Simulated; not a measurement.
# BaGaBO3F2 — 137Ba NMR of the central transition

Cell: an entry of the Crystallography Open Database (COD) whose atoms were relaxed with PBE, the cell held.

```cif
data_BaGaBO3F2
_symmetry_space_group_name_H-M 'P6_3/m'
_symmetry_Int_Tables_number 176
_cell_length_a 4.9070
_cell_length_b 4.9070
_cell_length_c 9.6200
_cell_angle_alpha 90.000
_cell_angle_beta 90.000
_cell_angle_gamma 120.000
loop_
_atom_site_label
_atom_site_type_symbol
_atom_site_symmetry_multiplicity
_atom_site_Wyckoff_symbol
_atom_site_fract_x
_atom_site_fract_y
_atom_site_fract_z
Ba Ba 2 b 0.0000 0.0000 0.0000
Ga Ga 2 c 0.3333 0.6667 0.2500
B B 2 d 0.6667 0.3333 0.2500
O O 6 h 0.3728 0.3061 0.2500
F F 4 f 0.3333 0.6667 0.0442
```

One atom of each set is listed.

Computed with an electronic-structure code: DFT, PBE, plane waves and PAW (field gradients read without the response of the frozen cores, which leaves them typically 4 to 6 % off), scalar-relativistic, 420 eV cutoff, Γ-centred 5×5×2 k-points, Fermi–Dirac smearing 0.02 eV.

137Ba has I = 3/2 and Q = 236.0 mb (Pyykkö 2018); at 18.8 T its Larmor frequency is ν₀ = 89.6 MHz (from the bare nuclear moment; shielding lowers the observed one by a per cent or two). Only the quadrupole interaction is simulated: positions count from each site's isotropic chemical shift, and J coupling is left out, as are shift anisotropy and dipolar coupling, which fast spinning averages.

Simulated pattern of one Ba site (fast magic-angle spinning, Gaussian broadening 0.9 kHz):

| offset (kHz) | height |
| --- | --- |
| -31.39 | 0 |
| -30.15 | 4 |
| -28.92 | 6 |
| -27.68 | 6 |
| -26.44 | 6 |
| -25.20 | 6 |
| -23.96 | 7 |
| -22.72 | 7 |
| -21.48 | 7 |
| -20.24 | 9 |
| -19.01 | 78 |
| -17.77 | 74 |
| -16.53 | 53 |
| -15.29 | 47 |
| -14.05 | 44 |
| -12.81 | 43 |
| -11.57 | 43 |
| -10.34 | 44 |
| -9.10 | 47 |
| -7.86 | 53 |
| -6.62 | 64 |
| -5.38 | 100 |
| -4.14 | 84 |
| -2.90 | 1 |

Problem. Which |C_Q| and η does the pattern imply?

Solution. The pattern spans 26.0 kHz before broadening and its centre of gravity is at -12.1 kHz, which fixes P_Q; the places of the horns and steps fix η. That gives P_Q = 6.59 MHz, |C_Q| = 6.59 MHz and η = 0.00. The sign of C_Q can't be read from the pattern.

An axis of threefold or higher order runs through Ba, so V_zz lies along it and η is zero.

Without spin–orbit coupling (the program notes it for Ba) the gradients can shift by some per cent, and by up to a factor of two, as the program warns.

The relaxation (4 steps) took 28 s of wall time (28 s of CPU time) and 0.63 GiB at its peak, on 1 thread of Intel Xeon Platinum 8375C CPU @ 2.90GHz (Ice Lake) (x86_64; 16 cores open to the job, memory cap 3.0 GiB, no GPU), a shared host with a load of 0.3 a core.
